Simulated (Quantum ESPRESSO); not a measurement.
Runs of Quantum ESPRESSO 7.5 on SiO2. The structure is tetragonal, space group I-42d (No. 122). Conventional cell: a = 4.955 Å, b = 4.955 Å, c = 7.311 Å, α = 90.00°, β = 90.00°, γ = 90.00°. Si (site symmetry -4) has 4 O at 1.61 Å as nearest neighbours. O (site symmetry 2) has 2 Si at 1.61 Å as nearest neighbours. The cell comes from a database or a generator and needn't be the stable form of this composition.

| task | level | potentials or basis | cell | k mesh | cutoff (eV) | form of the LDA correlation | k points per string | mesh quality | gap on the mesh (eV) | pressure (GPa) | largest force (eV/Å) |
| --- | --- | --- | --- | --- | --- | --- | --- | --- | --- | --- | --- |
| band structure | LDA | JTH 2.0 LDA | as given | 8 × 8 × 8 | 612 | PW92 | - | not flagged | 5.68 | -2.6 | 0.18 |
| band structure | LDA | PseudoDojo 0.4.1 SR LDA standard | as given | 8 × 8 × 8 | 1143 | PW92 | - | not flagged | (b) | (c) | 0.20 |
| Berry-phase polarisation | PBEsol | PseudoDojo 0.4 SR PBEsol stringent | relaxed | 4 × 4 × 4 | 1252 | - | [] | coarse | (a) | 0.4 | - |
| band structure | LDA | PseudoDojo 0.4.1 SR LDA stringent | as given | 8 × 8 × 8 | 1252 | PW92 | - | not flagged | 5.73 | -2.6 | 0.18 |
| band structure | LDA | GBRV 1.5 LDA | as given | 8 × 8 × 8 | 612 | PZ81 | - | not flagged | 5.72 | -1.2 | 0.06 |

Alike in all rows: no spin polarisation; smearing fermi-dirac 0.05 eV.

Estimate the missing entries.

(a) 5.89; (b) 5.74; (c) -2.9.

Caveats: some runs use coarse meshes; some levels on the path didn't converge (some runs); the cutoff is low for these files, which shifts pressure and relaxed volume (some runs); with symmetry on, the polarisation can be off by several percent (some runs).

A k mesh can miss the band edges.

Not every run made on this cell is shown here.

Timing: 5 timed runs behind this (inputs of 6 atoms) needed 3.3 to 15 min of wall time each (median 5.9 min), on one thread of AMD EPYC (Zen 3) or AMD EPYC 7R43 (Zen 3). The hosts were shared with other jobs.
